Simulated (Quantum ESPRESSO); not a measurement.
# PbSe (Clausthalite) (Fm-3m) in Quantum ESPRESSO: notebook

The runs below take PbSe (Clausthalite) through single point, equation of state, band structure, with PBEsol, r2SCAN.

Everything below comes from runs of Quantum ESPRESSO 7.5. Logs are shortened: lines on timing, memory, paths and dates and some standing lists are left out, and cuts for length are marked.

**Experimental background.**

From a printed reference work, monograph, for a bulk crystal of PbSe at 4.2 K: band gap 0.15 eV (direct).

The results are compared with them further down.

## (1) The crystal as given

Symmetry: Fm-3m, No. 225, cubic system. The conventional cell has a = 6.121 Å, b = 6.121 Å, c = 6.121 Å, α = 90.00°, β = 90.00°, γ = 90.00°. Pb (site symmetry m-3m) is surrounded by 6 Se at 3.06 Å. Se (site symmetry m-3m) is surrounded by 6 Pb at 3.06 Å.

## (2) Single point, PBEsol, 26.95 Å³/atom

The input, pw.in:

```
&CONTROL
  calculation = 'scf'
  prefix = 'pwscf'
  outdir = './tmp'
  pseudo_dir = './pseudo'
  tprnfor = .true.
  tstress = .true.
  disk_io = 'nowf'
/
&SYSTEM
  ibrav = 0
  nat = 2
  ntyp = 2
  ecutwfc = 86
  nbnd = 22
  occupations = 'smearing'
  smearing = 'fd'
  degauss = 0.00367493
/
&ELECTRONS
  conv_thr = 4d-10
  electron_maxstep = 120
  mixing_beta = 0.5
/
ATOMIC_SPECIES
Pb   207.2000 Pb.upf
Se    78.9710 Se.upf
CELL_PARAMETERS angstrom
   0.0000000000    2.9981702236    2.9981702236
   2.9981702236    0.0000000000    2.9981702236
   2.9981702236    2.9981702236    0.0000000000
ATOMIC_POSITIONS crystal
Pb     0.0000000000    0.0000000000    0.0000000000
Se     0.5000000000    0.5000000000    0.5000000000
K_POINTS automatic
8 8 8 0 0 0
```

Potentials or basis: PseudoDojo 0.4.1 SR PBEsol standard.

Command:

```bash
> OMP_NUM_THREADS=1 pw.x -in pw.in > pw.out
```

pw.out:

```text
This program is part of the open-source Quantum ESPRESSO suite
     for quantum simulation of materials; please cite
[... 9 lines left out ...]
     --------------------
     sticks:   dense  smooth     PW     G-vecs:    dense   smooth      PW
     Sum        1519    1519    439                39189    39189    6081

     Using Slab Decomposition

     bravais-lattice index     =            0
     lattice parameter (alat)  =       8.0125  a.u.
     unit-cell volume          =     363.7437 (a.u.)^3
     number of atoms/cell      =            2
     number of atomic types    =            2
     number of electrons       =        30.00
     number of Kohn-Sham states=           22
     kinetic-energy cutoff     =      86.0000  Ry
     charge density cutoff     =     344.0000  Ry
     scf convergence threshold =      4.0E-10
     mixing beta               =       0.5000
     number of iterations used =            8  plain     mixing
     Exchange-correlation= PBESOL
                           (   1   4  10   8   0   0   0)

     celldm(1)=   8.012539  celldm(2)=   0.000000  celldm(3)=   0.000000
     celldm(4)=   0.000000  celldm(5)=   0.000000  celldm(6)=   0.000000

     crystal axes: (cart. coord. in units of alat)
               a(1) = (   0.000000   0.707107   0.707107 )
               a(2) = (   0.707107   0.000000   0.707107 )
               a(3) = (   0.707107   0.707107   0.000000 )

     reciprocal axes: (cart. coord. in units 2 pi/alat)
               b(1) = ( -0.707107  0.707107  0.707107 )
               b(2) = (  0.707107 -0.707107  0.707107 )
               b(3) = (  0.707107  0.707107 -0.707107 )

     PseudoPot. # 1 for Pb read from file:
     Pb.upf
     Pseudo is Norm-conserving + core correction, Zval = 14.0
     Generated using ONCVPSP code by D. R. Hamann
     Using radial grid of 1678 points,  6 beta functions with:
                l(1) =   0
                l(2) =   0
                l(3) =   1
                l(4) =   1
                l(5) =   2
                l(6) =   2

     PseudoPot. # 2 for Se read from file:
     Se.upf
     Pseudo is Norm-conserving + core correction, Zval = 16.0
     Generated using ONCVPSP code by D. R. Hamann
     Using radial grid of 1198 points,  6 beta functions with:
                l(1) =   0
                l(2) =   0
                l(3) =   1
                l(4) =   1
                l(5) =   2
                l(6) =   2

     atomic species   valence    mass     pseudopotential
     Pb               14.00   207.20000     Pb( 1.00)
     Se               16.00    78.97100     Se( 1.00)

     48 Sym. Ops., with inversion, found

   Cartesian axes

     site n.     atom                  positions (alat units)
         1        Pb     tau(   1) = (   0.0000000   0.0000000   0.0000000  )
         2        Se     tau(   2) = (   0.7071068   0.7071068   0.7071068  )

     number of k points=    29  Fermi-Dirac smearing, width (Ry)=  0.0037
                       cart. coord. in units 2pi/alat
        k(    1) = (   0.0000000   0.0000000   0.0000000), wk =   0.0039062
        k(    2) = (   0.0883883   0.0883883  -0.0883883), wk =   0.0312500
        k(    3) = (   0.1767767   0.1767767  -0.1767767), wk =   0.0312500
        k(    4) = (   0.2651650   0.2651650  -0.2651650), wk =   0.0312500
        k(    5) = (  -0.3535534  -0.3535534   0.3535534), wk =   0.0156250
        k(    6) = (   0.1767767   0.0000000   0.0000000), wk =   0.0234375
[... 21 lines left out ...]
        k(   28) = (  -0.7071068   0.1767767  -0.0000000), wk =   0.0468750
        k(   29) = (  -0.7071068   0.3535534   0.0000000), wk =   0.0234375

     Dense  grid:    39189 G-vectors     FFT dimensions: (  48,  48,  48)

     Initial potential from superposition of free atoms

     starting charge      29.9980, renormalised to      30.0000
     Starting wfcs are   18 randomized atomic wfcs +    4 random wfcs

     Self-consistent Calculation

     iteration #  1     ecut=    86.00 Ry     beta= 0.50
     Davidson diagonalization with overlap
     ethr =  1.00E-02,  avg # of iterations =  5.0

     Threshold (ethr) on eigenvalues was too large:
     Diagonalizing with lowered threshold

     Davidson diagonalization with overlap
     ethr =  1.88E-04,  avg # of iterations =  4.2

     total energy              =    -382.81977765 Ry
     estimated scf accuracy    <       0.05532880 Ry

     iteration #  2     ecut=    86.00 Ry     beta= 0.50
     Davidson diagonalization with overlap
     ethr =  1.84E-04,  avg # of iterations =  2.2

     total energy              =    -382.83325834 Ry
     estimated scf accuracy    <       0.00460002 Ry

     iteration #  3     ecut=    86.00 Ry     beta= 0.50
     Davidson diagonalization with overlap
     ethr =  1.53E-05,  avg # of iterations =  3.4

     total energy              =    -382.83402912 Ry
     estimated scf accuracy    <       0.00048225 Ry

     iteration #  4     ecut=    86.00 Ry     beta= 0.50
     Davidson diagonalization with overlap
     ethr =  1.61E-06,  avg # of iterations =  4.0

     total energy              =    -382.83406661 Ry
     estimated scf accuracy    <       0.00001630 Ry

     iteration #  5     ecut=    86.00 Ry     beta= 0.50
     Davidson diagonalization with overlap
     ethr =  5.43E-08,  avg # of iterations =  2.0

     total energy              =    -382.83406823 Ry
     estimated scf accuracy    <       0.00000225 Ry

     iteration #  6     ecut=    86.00 Ry     beta= 0.50
     Davidson diagonalization with overlap
     ethr =  7.51E-09,  avg # of iterations =  2.0

     total energy              =    -382.83406866 Ry
     estimated scf accuracy    <       0.00000025 Ry

     iteration #  7     ecut=    86.00 Ry     beta= 0.50
     Davidson diagonalization with overlap
     ethr =  8.47E-10,  avg # of iterations =  2.0

     total energy              =    -382.83406870 Ry
     estimated scf accuracy    <          3.5E-09 Ry

     iteration #  8     ecut=    86.00 Ry     beta= 0.50
     Davidson diagonalization with overlap
     ethr =  1.17E-11,  avg # of iterations =  3.1

     total energy              =    -382.83406869 Ry
     estimated scf accuracy    <       0.00000002 Ry

     iteration #  9     ecut=    86.00 Ry     beta= 0.50
     Davidson diagonalization with overlap
     ethr =  1.17E-11,  avg # of iterations =  3.0

     End of self-consistent calculation

          k = 0.0000 0.0000 0.0000 (  4909 PWs)   bands (ev):

   -37.1746 -37.1746 -37.1714 -37.1714 -37.1714  -6.4663  -6.4663  -6.4652
    -6.4652  -6.4652  -3.7570   4.1653   8.2516   8.2516   8.2516  15.2190
    15.2190  15.2190  16.7294  16.7294  16.7294  18.3060

          k = 0.0884 0.0884-0.0884 (  4903 PWs)   bands (ev):

   -37.1746 -37.1746 -37.1714 -37.1714 -37.1714  -6.4711  -6.4711  -6.4647
    -6.4592  -6.4592  -3.6245   3.6762   8.2963   8.2963   8.6010  14.0454
    14.4539  14.4539  16.5437  17.1038  17.1038  19.6217

          k = 0.1768 0.1768-0.1768 (  4894 PWs)   bands (ev):

   -37.1746 -37.1746 -37.1714 -37.1714 -37.1714  -6.4829  -6.4829  -6.4638
    -6.4440  -6.4440  -3.2571   2.6403   8.4279   8.4279   9.2496  12.4833
    13.2300  13.2300  16.7527  18.0214  18.0214  21.7715

          k = 0.2652 0.2652-0.2652 (  4913 PWs)   bands (ev):

   -37.1746 -37.1746 -37.1714 -37.1713 -37.1713  -6.4948  -6.4948  -6.4634
    -6.4288  -6.4288  -2.7825   1.6396   8.6078   8.6078   9.8438  11.2868
    12.2821  12.2821  17.7754  19.4000  19.4000  22.1033

          k =-0.3536-0.3536 0.3536 (  4910 PWs)   bands (ev):

   -37.1746 -37.1746 -37.1714 -37.1713 -37.1713  -6.4997  -6.4997  -6.4634
    -6.4225  -6.4225  -2.5287   1.1934   8.7047   8.7047  10.4491  10.4616
    11.9156  11.9156  18.8942  20.6330  20.6330  20.7349

          k = 0.1768 0.0000 0.0000 (  4913 PWs)   bands (ev):

   -37.1746 -37.1746 -37.1714 -37.1714 -37.1714  -6.4808  -6.4688  -6.4627
    -6.4572  -6.4572  -3.5771   3.6170   8.0037   8.0037   9.1618  12.9874
    15.0173  15.0173  15.7061  17.8406  17.8406  19.6102

          k = 0.2652 0.0884-0.0884 (  4896 PWs)   bands (ev):

   -37.1746 -37.1746 -37.1714 -37.1714 -37.1714  -6.4992  -6.4691  -6.4681
    -6.4480  -6.4420  -3.2799   2.9261   7.8681   7.9517   9.4986  12.0252
    14.1946  14.4568  15.7997  18.3632  18.7643  20.8656

          k = 0.3536 0.1768-0.1768 (  4891 PWs)   bands (ev):

   -37.1746 -37.1746 -37.1714 -37.1713 -37.1713  -6.5149  -6.4800  -6.4645
    -6.4385  -6.4267  -2.8257   2.0060   7.9517   7.9945   9.2301  11.8240
    13.4082  13.4753  16.5021  19.3276  20.0298  21.9794

          k =-0.2652-0.4419 0.4419 (  4906 PWs)   bands (ev):

   -37.1746 -37.1746 -37.1714 -37.1713 -37.1713  -6.5194  -6.4905  -6.4600
    -6.4312  -6.4210  -2.4659   1.3768   7.7295   8.2450   9.2864  11.5638
    12.6310  13.3082  17.8508  20.1406  20.7623  21.0272

          k =-0.1768-0.3536 0.3536 (  4902 PWs)   bands (ev):

   -37.1746 -37.1746 -37.1714 -37.1713 -37.1713  -6.5105  -6.4939  -6.4591
    -6.4296  -6.4280  -2.5547   1.4997   7.4179   8.6178   9.7867  11.1708
    12.1846  13.7278  18.0550  19.2096  20.3122  21.4412

          k =-0.0884-0.2652 0.2652 (  4885 PWs)   bands (ev):

   -37.1746 -37.1746 -37.1714 -37.1714 -37.1713  -6.4929  -6.4888  -6.4615
    -6.4430  -6.4354  -2.9910   2.2477   7.3889   8.7890   9.9282  11.4340
    12.3924  14.2382  17.2087  17.8775  19.8741  21.0659

          k = 0.0000-0.1768 0.1768 (  4890 PWs)   bands (ev):

   -37.1746 -37.1746 -37.1714 -37.1714 -37.1714  -6.4791  -6.4766  -6.4646
    -6.4560  -6.4469  -3.4097   3.1137   7.7245   8.6225   9.2873  12.6846
    13.2893  14.6067  16.8776  17.1360  18.3314  19.7045

          k = 0.3536 0.0000 0.0000 (  4865 PWs)   bands (ev):

   -37.1746 -37.1746 -37.1714 -37.1713 -37.1713  -6.5361  -6.4775  -6.4539
    -6.4371  -6.4371  -3.0572   2.8892   7.4506   7.4506   8.5513  12.7954
    14.6158  15.2408  15.2408  20.0576  20.0577  20.1862

          k = 0.4419 0.0884-0.0884 (  4898 PWs)   bands (ev):

   -37.1746 -37.1746 -37.1714 -37.1713 -37.1713  -6.5661  -6.4773  -6.4578
    -6.4286  -6.4230  -2.6683   2.4359   7.1005   7.3123   7.7187  13.6038
    14.3556  14.9461  15.5201  20.4894  20.8942  21.7522

          k =-0.1768-0.5303 0.5303 (  4911 PWs)   bands (ev):

   -37.1746 -37.1745 -37.1714 -37.1713 -37.1713  -6.5728  -6.4688  -6.4675
    -6.4288  -6.4168  -2.3046   1.8761   6.3714   7.4934   8.0061  13.2653
    14.0923  14.9276  16.2018  20.6295  21.1859  21.8810

          k =-0.0884-0.4419 0.4419 (  4902 PWs)   bands (ev):

   -37.1746 -37.1745 -37.1714 -37.1713 -37.1713  -6.5546  -6.4798  -6.4529
    -6.4374  -6.4228  -2.2560   1.6574   6.0895   7.9587   8.6550  12.5546
    13.1853  15.1201  17.7702  19.3465  19.5435  22.3261

          k = 0.0000-0.3536 0.3536 (  4910 PWs)   bands (ev):

   -37.1746 -37.1746 -37.1713 -37.1713 -37.1713  -6.5219  -6.4869  -6.4521
    -6.4385  -6.4347  -2.5789   1.8676   6.4457   8.5388   9.5270  11.6991
    12.4713  14.8106  18.3782  18.4919  19.9674  20.9304

          k = 0.5303-0.0000 0.0000 (  4908 PWs)   bands (ev):

   -37.1746 -37.1745 -37.1714 -37.1713 -37.1713  -6.6134  -6.4861  -6.4452
    -6.4159  -6.4159  -2.3842   2.6701   6.1132   6.9528   6.9528  13.9481
    15.2760  15.8605  15.8605  21.1140  21.3978  22.4789

          k =-0.0884-0.6187 0.6187 (  4912 PWs)   bands (ev):

   -37.1746 -37.1745 -37.1714 -37.1713 -37.1713  -6.6278  -6.4832  -6.4488
    -6.4137  -6.4106  -2.1259   2.5171   5.3025   6.9516   7.1105  13.9933
    15.5492  15.6193  16.2782  21.9534  21.9660  22.3543

          k = 0.0000-0.5303 0.5303 (  4914 PWs)   bands (ev):

   -37.1746 -37.1745 -37.1714 -37.1713 -37.1713  -6.6032  -6.4690  -6.4619
    -6.4237  -6.4147  -2.0680   2.0734   5.2882   7.3118   7.7324  13.7635
    14.4751  15.9588  16.1125  20.4949  20.8654  22.9578

          k =-0.7071 0.0000 0.0000 (  4880 PWs)   bands (ev):

   -37.1746 -37.1745 -37.1714 -37.1712 -37.1712  -6.6503  -6.4897  -6.4415
    -6.4069  -6.4069  -2.0455   2.8778   4.8464   6.7601   6.7601  13.7254
    16.2269  16.2269  16.6770  21.9015  22.4379  23.1600

          k = 0.3536 0.1768 0.0000 (  4892 PWs)   bands (ev):

   -37.1746 -37.1746 -37.1714 -37.1713 -37.1713  -6.5237  -6.4703  -6.4690
    -6.4377  -6.4332  -2.9295   2.4351   7.1218   8.1405   9.0404  12.2649
    13.5255  14.5112  16.3001  19.2840  20.0070  20.5265

          k =-0.2652-0.4419 0.6187 (  4897 PWs)   bands (ev):

   -37.1746 -37.1746 -37.1714 -37.1713 -37.1713  -6.5418  -6.4789  -6.4608
    -6.4347  -6.4241  -2.4998   1.8514   6.7486   7.5874   9.2385  11.9844
    13.5439  14.5875  16.9681  19.8663  20.4247  21.6452

          k =-0.1768-0.3536 0.5303 (  4902 PWs)   bands (ev):

   -37.1746 -37.1745 -37.1713 -37.1713 -37.1713  -6.5483  -6.4833  -6.4528
    -6.4391  -6.4191  -2.2834   1.5656   6.7435   7.1757   9.4764  11.6253
    13.8179  14.5839  17.9382  18.5009  21.3647  21.4240

          k =-0.1768-0.5303 0.7071 (  4891 PWs)   bands (ev):

   -37.1746 -37.1745 -37.1714 -37.1713 -37.1713  -6.5928  -6.4755  -6.4590
    -6.4229  -6.4162  -2.3244   2.2552   6.2389   6.5956   8.1015  13.7281
    14.3644  15.1924  16.4437  20.8449  21.4397  21.9078

          k =-0.0884-0.4419 0.6187 (  4906 PWs)   bands (ev):

   -37.1746 -37.1745 -37.1714 -37.1713 -37.1713  -6.5931  -6.4682  -6.4623
    -6.4335  -6.4115  -2.1036   2.0095   5.6936   6.4050   8.8656  12.7407
    14.7536  15.5425  16.9954  19.2535  22.1168  22.4875

          k = 0.0000-0.3536 0.5303 (  4913 PWs)   bands (ev):

   -37.1746 -37.1745 -37.1713 -37.1713 -37.1713  -6.5714  -6.4758  -6.4492
    -6.4452  -6.4166  -2.1839   1.8502   5.8785   6.7789   9.4418  11.9454
    14.4854  15.1937  18.1564  18.1604  21.1076  21.9547

          k =-0.7071 0.1768-0.0000 (  4910 PWs)   bands (ev):

   -37.1746 -37.1745 -37.1714 -37.1713 -37.1712  -6.6269  -6.4783  -6.4528
    -6.4198  -6.4069  -2.0326   2.4457   5.0684   6.3948   7.8880  14.2524
    14.2995  16.2786  16.7142  20.6011  22.2591  23.1738

          k =-0.7071 0.3536 0.0000 (  4916 PWs)   bands (ev):

   -37.1746 -37.1745 -37.1713 -37.1713 -37.1712  -6.5994  -6.4682  -6.4498
    -6.4498  -6.4069  -2.0188   2.1101   5.6659   5.6659   9.5076  12.1857
    15.3242  15.3242  18.2257  18.2257  22.5012  23.1875

     the Fermi energy is    10.4554 ev

!    total energy              =    -382.83406870 Ry
     estimated scf accuracy    <          2.0E-10 Ry
     smearing contrib. (-TS)   =      -0.00007950 Ry
     internal energy E=F+TS    =    -382.83398920 Ry

     The total energy is F=E-TS. E is the sum of the following terms:
     one-electron contribution =    -166.35715644 Ry
     hartree contribution      =      97.11941672 Ry
     xc contribution           =     -87.62693579 Ry
     ewald contribution        =    -225.96931368 Ry

     convergence has been achieved in   9 iterations

     Forces acting on atoms (cartesian axes, Ry/au):

     atom    1 type  1   force =     0.00000000    0.00000000    0.00000000
     atom    2 type  2   force =     0.00000000    0.00000000   -0.00000000

     Total force =     0.000000     Total SCF correction =     0.000000

     Computing stress (Cartesian axis) and pressure

          total   stress  (Ry/bohr**3)                   (kbar)     P=       30.96
   0.00021044  -0.00000000  -0.00000000           30.96       -0.00       -0.00
  -0.00000000   0.00021044  -0.00000000           -0.00       30.96       -0.00
  -0.00000000  -0.00000000   0.00021044           -0.00       -0.00       30.96

=------------------------------------------------------------------------------=
   JOB DONE.
=------------------------------------------------------------------------------=
```

It took 40 s on 1 thread of Arm Neoverse V2, shared host; peak memory 0.11 GiB.

Results:

* Free energy: -5208.7229 eV
* Pressure: 3.1 GPa
* Band gap on the k mesh: 0.01 eV, direct

Caveat: spin-orbit coupling is left out, which as a rule narrows the gap of such compounds by several tenths of an eV.

## (3) Single point, PBEsol, 27.52 Å³/atom

Changes to pw.in since step 2:

```diff
@@ -28,5 +28,5 @@
 CELL_PARAMETERS angstrom
-   0.0000000000    2.9981702236    2.9981702236
-   2.9981702236    0.0000000000    2.9981702236
-   2.9981702236    2.9981702236    0.0000000000
+   0.0000000000    3.0192847941    3.0192847941
+   3.0192847941    0.0000000000    3.0192847941
+   3.0192847941    3.0192847941    0.0000000000
 ATOMIC_POSITIONS crystal
```

Potentials or basis: PseudoDojo 0.4.1 SR PBEsol standard.

Command:

```bash
> OMP_NUM_THREADS=1 pw.x -in pw.in > pw.out
```

Run time: 40 s. Hardware: 1 thread of Arm Neoverse V2, shared host; peak memory 0.11 GiB.

The run converged. Its results:

| Item | Value |
| --- | --- |
| Free energy | -5208.7402 eV |
| Pressure | 1.8 GPa |
| Band gap on the k mesh | 0.07 eV, direct |

Caveat: spin-orbit coupling is left out, which as a rule narrows the gap of such compounds by several tenths of an eV.

## (4) Single point, PBEsol, 28.10 Å³/atom

Changes to pw.in since step 3:

```diff
@@ -28,5 +28,5 @@
 CELL_PARAMETERS angstrom
-   0.0000000000    3.0192847941    3.0192847941
-   3.0192847941    0.0000000000    3.0192847941
-   3.0192847941    3.0192847941    0.0000000000
+   0.0000000000    3.0401081059    3.0401081059
+   3.0401081059    0.0000000000    3.0401081059
+   3.0401081059    3.0401081059    0.0000000000
 ATOMIC_POSITIONS crystal
```

Command:

```bash
> OMP_NUM_THREADS=1 pw.x -in pw.in > pw.out
```

It took 40 s on 1 thread of Arm Neoverse V2, shared host; peak memory 0.11 GiB.

The run converged. Its results:

* Free energy: -5208.7486 eV
* Pressure: 0.6 GPa
* Band gap on the k mesh: 0.14 eV, direct

Caveat: spin-orbit coupling is left out, which as a rule narrows the gap of such compounds by several tenths of an eV.

## (5) Single point, PBEsol, 28.67 Å³/atom

Changes to pw.in since step 4:

```diff
@@ -28,5 +28,5 @@
 CELL_PARAMETERS angstrom
-   0.0000000000    3.0401081059    3.0401081059
-   3.0401081059    0.0000000000    3.0401081059
-   3.0401081059    3.0401081059    0.0000000000
+   0.0000000000    3.0606500000    3.0606500000
+   3.0606500000    0.0000000000    3.0606500000
+   3.0606500000    3.0606500000    0.0000000000
 ATOMIC_POSITIONS crystal
```

Command:

```bash
> OMP_NUM_THREADS=1 pw.x -in pw.in > pw.out
```

Run time: 50 s. Hardware: 1 thread of Arm Neoverse V2, shared host; peak memory 0.12 GiB.

Results (log left out):

| Item | Value |
| --- | --- |
| Free energy | -5208.7489 eV |
| Pressure | -0.5 GPa |
| Band gap on the k mesh | 0.21 eV, direct |

Caveat: spin-orbit coupling is left out, which as a rule narrows the gap of such compounds by several tenths of an eV.

## (6) Single point, PBEsol, 29.24 Å³/atom

Changes to pw.in since step 5:

```diff
@@ -28,5 +28,5 @@
 CELL_PARAMETERS angstrom
-   0.0000000000    3.0606500000    3.0606500000
-   3.0606500000    0.0000000000    3.0606500000
-   3.0606500000    3.0606500000    0.0000000000
+   0.0000000000    3.0809197960    3.0809197960
+   3.0809197960    0.0000000000    3.0809197960
+   3.0809197960    3.0809197960    0.0000000000
 ATOMIC_POSITIONS crystal
```

Potentials or basis: PseudoDojo 0.4.1 SR PBEsol standard.

Command:

```bash
> OMP_NUM_THREADS=1 pw.x -in pw.in > pw.out
```

It took 50 s on 1 thread of Arm Neoverse V2, shared host; peak memory 0.13 GiB.

It converged, with:

- Free energy: -5208.7418 eV
- Pressure: -1.5 GPa
- Band gap on the k mesh: 0.27 eV, direct

Caveat: spin-orbit coupling is left out, which as a rule narrows the gap of such compounds by several tenths of an eV.

## (7) Single point, PBEsol, 29.82 Å³/atom

Changes to pw.in since step 6:

```diff
@@ -28,5 +28,5 @@
 CELL_PARAMETERS angstrom
-   0.0000000000    3.0809197960    3.0809197960
-   3.0809197960    0.0000000000    3.0809197960
-   3.0809197960    3.0809197960    0.0000000000
+   0.0000000000    3.1009263293    3.1009263293
+   3.1009263293    0.0000000000    3.1009263293
+   3.1009263293    3.1009263293    0.0000000000
 ATOMIC_POSITIONS crystal
```

Command:

```bash
> OMP_NUM_THREADS=1 pw.x -in pw.in > pw.out
```

Run time: 50 s. Hardware: 1 thread of Arm Neoverse V2, shared host; peak memory 0.12 GiB.

Results (log left out):

- Free energy: -5208.7281 eV
- Pressure: -2.3 GPa
- Band gap on the k mesh: 0.33 eV, direct

Caveat: spin-orbit coupling is left out, which as a rule narrows the gap of such compounds by several tenths of an eV.

[end of part 1 of 2]
